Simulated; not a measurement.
# Sr6YScB6O18: a single-point run

Aim: the field gradients at the nuclei of Sr6YScB6O18, from a sound single-point run.

Program: an electronic-structure code. Level of theory: DFT, PBE, plane-wave PAW, default files, scalar-relativistic. These are calculated values, not measurements.

## 1. The structure to begin with

The structure is trigonal, space group R-3 (No. 148). The conventional cell has a = 12.284 Å, b = 12.284 Å, c = 9.268 Å, α = 90.00°, β = 90.00°, γ = 120.00°. Around Sr (site symmetry 1) lie 8 O at 2.52 to 2.80 Å. Around Y (site symmetry -3) lie 6 O at 2.28 Å. Sc (site symmetry -3) is surrounded by 6 O at 2.09 Å. Around B (site symmetry 1) lie 3 O at 1.36 to 1.39 Å. Around O (site symmetry 1) lie 1 B at 1.36 Å. O (site symmetry 1) is surrounded by 1 B at 1.39 Å.

Structure file:

```cif
data_structure
_symmetry_space_group_name_H-M 'P 1'
_symmetry_Int_Tables_number 1
_cell_length_a 7.7358
_cell_length_b 7.7358
_cell_length_c 7.7358
_cell_angle_alpha 105.116
_cell_angle_beta 105.116
_cell_angle_gamma 105.116
_cell_volume 403.72
loop_
_atom_site_label
_atom_site_type_symbol
_atom_site_fract_x
_atom_site_fract_y
_atom_site_fract_z
_atom_site_occupancy
Sr1 Sr 0.15890 0.26480 0.64900 1
Sr2 Sr 0.64900 0.15890 0.26480 1
Sr3 Sr 0.26480 0.64900 0.15890 1
Sr4 Sr 0.84110 0.73520 0.35100 1
Sr5 Sr 0.35100 0.84110 0.73520 1
Sr6 Sr 0.73520 0.35100 0.84110 1
Y1 Y 0.00000 0.00000 0.00000 1
Sc1 Sc 0.50000 0.50000 0.50000 1
B1 B 0.95670 0.62100 0.70500 1
B2 B 0.70500 0.95670 0.62100 1
B3 B 0.62100 0.70500 0.95670 1
B4 B 0.04330 0.37900 0.29500 1
B5 B 0.29500 0.04330 0.37900 1
B6 B 0.37900 0.29500 0.04330 1
O1 O 0.07050 0.54950 0.80850 1
O2 O 0.80850 0.07050 0.54950 1
O3 O 0.54950 0.80850 0.07050 1
O4 O 0.92950 0.45050 0.19150 1
O5 O 0.19150 0.92950 0.45050 1
O6 O 0.45050 0.19150 0.92950 1
O7 O 0.78010 0.50120 0.56730 1
O8 O 0.56730 0.78010 0.50120 1
O9 O 0.50120 0.56730 0.78010 1
O10 O 0.21990 0.49880 0.43270 1
O11 O 0.43270 0.21990 0.49880 1
O12 O 0.49880 0.43270 0.21990 1
O13 O 0.01670 0.81330 0.72690 1
O14 O 0.72690 0.01670 0.81330 1
O15 O 0.81330 0.72690 0.01670 1
O16 O 0.98330 0.18670 0.27310 1
O17 O 0.27310 0.98330 0.18670 1
O18 O 0.18670 0.27310 0.98330 1
```

## 2. The run

input.yaml reads:

```yaml
crystal:
  lattice:
    - [6.142, 3.5460853534, 3.0893333333]
    - [-6.142, 3.5460853534, 3.0893333333]
    - [0.0, -7.0921707067, 3.0893333333]
  atoms:
    - { symbol: Sr, position: [0.1589, 0.2648, 0.649] }
    - { symbol: Sr, position: [0.649, 0.1589, 0.2648] }
    - { symbol: Sr, position: [0.2648, 0.649, 0.1589] }
    - { symbol: Sr, position: [0.8411, 0.7352, 0.351] }
    - { symbol: Sr, position: [0.351, 0.8411, 0.7352] }
    - { symbol: Sr, position: [0.7352, 0.351, 0.8411] }
    - { symbol: "Y", position: [0.0, 0.0, 0.0] }
    - { symbol: Sc, position: [0.5, 0.5, 0.5] }
    - { symbol: B, position: [0.9567, 0.621, 0.705] }
    - { symbol: B, position: [0.705, 0.9567, 0.621] }
    - { symbol: B, position: [0.621, 0.705, 0.9567] }
    - { symbol: B, position: [0.0433, 0.379, 0.295] }
    - { symbol: B, position: [0.295, 0.0433, 0.379] }
    - { symbol: B, position: [0.379, 0.295, 0.0433] }
    - { symbol: O, position: [0.0705, 0.5495, 0.8085] }
    - { symbol: O, position: [0.8085, 0.0705, 0.5495] }
    - { symbol: O, position: [0.5495, 0.8085, 0.0705] }
    - { symbol: O, position: [0.9295, 0.4505, 0.1915] }
    - { symbol: O, position: [0.1915, 0.9295, 0.4505] }
    - { symbol: O, position: [0.4505, 0.1915, 0.9295] }
    - { symbol: O, position: [0.7801, 0.5012, 0.5673] }
    - { symbol: O, position: [0.5673, 0.7801, 0.5012] }
    - { symbol: O, position: [0.5012, 0.5673, 0.7801] }
    - { symbol: O, position: [0.2199, 0.4988, 0.4327] }
    - { symbol: O, position: [0.4327, 0.2199, 0.4988] }
    - { symbol: O, position: [0.4988, 0.4327, 0.2199] }
    - { symbol: O, position: [0.0167, 0.8133, 0.7269] }
    - { symbol: O, position: [0.7269, 0.0167, 0.8133] }
    - { symbol: O, position: [0.8133, 0.7269, 0.0167] }
    - { symbol: O, position: [0.9833, 0.1867, 0.2731] }
    - { symbol: O, position: [0.2731, 0.9833, 0.1867] }
    - { symbol: O, position: [0.1867, 0.2731, 0.9833] }
kpoints:
  mp_grid: { grid: [3, 2, 4] }
scf:
  occupations: { method: fermi_dirac, width: 0.02 }
  max_iter: 100
hamiltonian:
  xc: pbe
  pseudopotentials: { kind: paw }
output:
  forces: true
  stress: true
  populations: true
  efg:
    quadrupole_moments_barn: { Sr: 0.305, Sc: -0.22, B: 0.04059, O: -0.02558 }
    contact_densities: true
```

On the command line:

```bash
> dft run input.yaml --threads 1 --pin off --max-ram 3072MiB --backend cpu --events-out ev --progress --plain --runs-dir out
```

What happens when this is run?

The program finished normally, with warnings (gradients without spin orbit, symmetry narrowed by mesh). Its log warns: «crystal.symmetry: narrowed to the stabiliser of the k-point mesh — unitary ops 6 → 2; excluded 4 operations that carry a point of the 3×2×4 mesh (shift [0, 0 ...»

Look at the input: kpoints.mp_grid.grid is [3, 2, 4]. What could go wrong: uneven k-mesh. It still converged here, which does not make the setting sound.

To check: set kpoints.mp_grid.grid to [3, 3, 3].

Timing: of two timed runs behind this (inputs of 32 atoms), the shorter needed 47 s of wall time and the longer 96 s, on one thread of Arm Neoverse V2. The hosts were shared, and the program was a development build.
